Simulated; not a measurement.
## MgRh: stiffness from a series of strains

```yaml
crystal:
  lattice:
    - [3.09920, 0.00000, 0.00000]
    - [0.00000, 3.09920, 0.00000]
    - [0.00000, 0.00000, 3.09920]
  atoms:
    - { symbol: Mg, position: [0.00000, 0.00000, 0.00000] }
    - { symbol: Rh, position: [0.50000, 0.50000, 0.50000] }
```

Atom numbers follow the list: Mg1, Rh2.

The geometry is COD entry 1539836, unchecked; take it as a test cell.

Spin polarisation is left out, and whether a magnetic state lies lower isn't shown here.

Theory: DFT, LDA, all-electron LAPW, scalar-relativistic.

Sampling and basis: a Γ-centred 13×13×13 k mesh, Fermi–Dirac smearing of 0.05 eV, basis error target 0.25 meV/atom, no spin polarisation.

The strain is applied along the Cartesian axes of the cell as listed (the other components stay zero). Fractional coordinates are held (clamped ions).

σ is the change of stress from the unstrained cell, whose pressure is -6.24 GPa (positive in compression); in σ tension is positive, so slopes are stress–strain coefficients at that pressure. In a metal the k mesh adds noise.

Only quantities that a quadratic follows smoothly over the whole series are listed; rougher ones are left out.

| εzz | σzz (GPa) | σxx (GPa) |
| --- | --- | --- |
| -0.0200 | -3.61 | -1.77 |
| -0.0100 | -1.72 | -0.86 |
| 0.0000 | 0.00 | 0.00 |
| 0.0200 | 3.02 | 1.60 |

Task: Fit the series and read off the stiffness at zero strain.

Result: Least-squares fits y = p0 + p1 x + p2 x² to the rows give σzz (GPa): p1 = 166, p2 = -750; σxx (GPa): p1 = 84.2, p2 = -220. So C11 = 166 GPa and C12 = 84 GPa, which gives B = (C11 + 2 C12)/3 = 111 GPa.

Task: One run, at εzz = 0.0100, is withheld. Predict its row.

Result: The fits give 1.59, 0.82; the run gave 1.58, 0.82.

Time and hardware: 5 timed runs behind this (inputs of 2 atoms) needed 30 to 42 s of wall time each (median 38 s), on one thread of Arm Neoverse V1 or Arm Neoverse V2. Launch command: `dft run input.yaml --threads 1 --pin off --max-ram 3072MiB --backend cpu --events-out ev --progress --plain --runs-dir out`. The hosts were shared, so the times are rough. The program was a development build.
